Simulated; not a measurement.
**LiPt: levels with and without spin–orbit coupling**

```
Li Pt
1.0
     2.72800    0.00000    0.00000
    -1.36400    2.36252    0.00000
     0.00000    0.00000    4.22600
Li Pt
1 1
Direct
  0.00000 0.00000 0.50000
  0.66667 0.33333 0.00000
```

Atoms are numbered in the order listed.

The cell is COD entry 1523302, as deposited and not checked against the literature; nothing was relaxed.

Spin polarisation is left out, and whether a magnetic state lies lower isn't shown here.

Levels of theory: DFT, PBE, all-electron LAPW, scalar-relativistic; DFT, PBE, all-electron LAPW, Dirac equation with spin-orbit coupling.

Numerical set-up: a Γ-centred 17×17×10 k mesh, Fermi–Dirac smearing of 0.03 eV, basis error target 0.5 meV/atom, no spin polarisation.

Levels between -4 and 3 eV, each run counted from its own valence-band top where it has a gap, else its Fermi level. Scalar levels are listed once for both spins; with the coupling every spinor state is counted. Levels near the edges of the range can cross them.

Q: At Γ (0.000, 0.000, 0.000) the scalar-relativistic levels are -3.45 (×2), -1.05 (×2), 0.12. What are they with spin–orbit coupling?

A: -2.99 (×2), -1.36 (×2), -0.69 (×2), 0.04 (×2).

Q: At K (0.333, 0.333, 0.000) the scalar-relativistic levels are -3.87, -3.85, -3.80, -3.63, -3.20. What are they with spin–orbit coupling?

A: -3.78, -3.71, -3.46, -3.24, -3.02, -2.97.

Of two timed runs behind this (inputs of 2 atoms), the shorter took 2.6 min of wall time and the longer 9.2 min, on one thread of Arm Neoverse N1 or Arm Neoverse V2. Launch command: `dft run input.yaml --threads 1 --pin off --max-ram 2048MiB --backend cpu --events-out ev --progress --plain --runs-dir out`. The hosts were shared with other jobs. The program was a development build.
